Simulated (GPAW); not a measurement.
SrFeO3:

```xyz
5
Lattice="3.8288 0.0000 0.0000 0.0000 3.8288 0.0000 0.0000 0.0000 3.8288" Properties=species:S:1:pos:R:3 pbc="T T T"
Sr    0.0000    0.0000    0.0000
Fe    1.9144    1.9144    1.9144
O     1.9144    1.9144    0.0000
O     1.9144    0.0000    1.9144
O     0.0000    1.9144    1.9144
```

The cell is a database's computed one.

Program: GPAW 26.7.0. Alike in all runs: task single point; potentials or basis PAW data sets generated in the run's folder for this functional, pw; spin collinear, ferromagnetic start; cell as given; k mesh 5 × 5 × 5; cutoff (eV) 800; smearing fermi-dirac 0.05 eV.

Task: Order these runs on this cell by their pressure, lowest first.
A. level PBEsol+U; U Fe d U = 2 eV
B. level PBEsol+U; U Fe d U = 3 eV
C. level PBEsol+U; U Fe d U = 6 eV
D. level PBEsol+U; U Fe d U = 8 eV
E. level PBEsol

Result: E (-4.7 GPa), A (0.4 GPa), B (2.5 GPa), C (7.2 GPa), D (10.2 GPa).

Caveats: a cell with one magnetic atom can't hold antiferromagnetic order, which such compounds often take.

Runs at the PBE level aren't shown here.

Wall time of the runs with 5 atoms in the input: PBEsol single point, 39 s; PBEsol+U single point (4 runs), 39 to 42 s each. They ran on one thread of Arm Neoverse V2. The times give a sense of scale, and aren't a controlled comparison. The hosts were shared with other jobs.
